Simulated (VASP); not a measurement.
Crystal: HfTeSe.

```xyz
3
Lattice="3.8840 0.0000 0.0000 -1.9420 3.3637 0.0000 0.0000 0.0000 6.7696" Properties=species:S:1:pos:R:3 pbc="T T T"
Hf    0.0000    0.0000    6.6461
Te    1.9420    1.1212    1.6972
Se    0.0000    2.2424    5.1958
```

The cell comes from a database or a generator and needn't be the stable form of this composition.

| Property | Result |
| --- | --- |
| Program | VASP 6.6.1 |
| Task | relaxation of cell and atoms |
| Functional | PBE |
| Dispersion | D3(BJ) |
| Potentials or basis | VASP PAW PBE potentials, release 64 (Hf_pv, Te, Se) |
| Cutoff | 600 eV |
| k mesh | 12 × 12 × 6 |
| Occupations | gaussian, width 0.1 eV |
| Spin | no spin polarisation |

At the start: pressure -1.3 GPa; volume 29.48 Å³/atom.

Task: How do energy, volume and symmetry change on relaxing?

Result: Over 27 steps the energy falls by 24.4 meV/atom and the volume is 26.47 Å³/atom (-10.2 %); space group P3m1 (No. 156, to 0.05 Å).

The path:
```tsv
step	energy change (eV)	largest force (eV/Å)	pressure (GPa)	volume (Å³)
1	0.0000	0.2668	-1.27	88.44
2	-0.0177	0.4533	0.62	85.49
3	-0.0177	0.4566	0.64	85.46
4	-0.0318	0.3074	0.16	84.87
5	-0.0360	0.1672	-0.34	84.32
6	-0.0441	0.1029	-0.17	83.38
7	-0.0548	0.3265	0.37	81.04
8	-0.0617	0.2652	0.12	80.72
9	-0.0712	0.1567	-0.54	79.75
10	-0.0726	0.0042	0.24	78.83
11	-0.0728	0.0388	0.05	79.05
12	-0.0728	0.0412	0.04	79.07
13	-0.0729	0.0325	0.01	79.14
14	-0.0730	0.0338	-0.06	79.31
15	-0.0730	0.0134	0.05	79.28
16	-0.0730	0.0140	0.04	79.29
17	-0.0730	0.0019	0.03	79.34
18	-0.0730	0.0131	0.01	79.39
19	-0.0730	0.0093	0.00	79.38
20	-0.0730	0.0055	0.01	79.36
21	-0.0730	0.0071	0.01	79.37
22	-0.0730	0.0082	0.01	79.37
23	-0.0731	0.0069	-0.01	79.41
24	-0.0731	0.0080	-0.03	79.43
25	-0.0731	0.0065	-0.02	79.43
26	-0.0731	0.0054	-0.01	79.43
27	-0.0731	0.0020	0.00	79.42
```

Final structure:
```cif
data_structure
_symmetry_space_group_name_H-M 'P 1'
_symmetry_Int_Tables_number 1
_cell_length_a 3.7925
_cell_length_b 3.7925
_cell_length_c 6.3761
_cell_angle_alpha 90.000
_cell_angle_beta 90.000
_cell_angle_gamma 120.000
_cell_volume 79.42
loop_
_atom_site_label
_atom_site_type_symbol
_atom_site_fract_x
_atom_site_fract_y
_atom_site_fract_z
_atom_site_occupancy
Hf1 Hf 0.00000 0.00000 0.98104 1
Te1 Te 0.66667 0.33333 0.27448 1
Se1 Se 0.33333 0.66667 0.74449 1
```

Run time: the PBE+D3(BJ) cell relaxation behind this (3 atoms in its input) took 15 min on one MPI rank of Intel Xeon 6975P-C (Granite Rapids). Launch command: `mpirun -np 1 vasp_std > vasp.out`. The host was shared, so the time is rough.
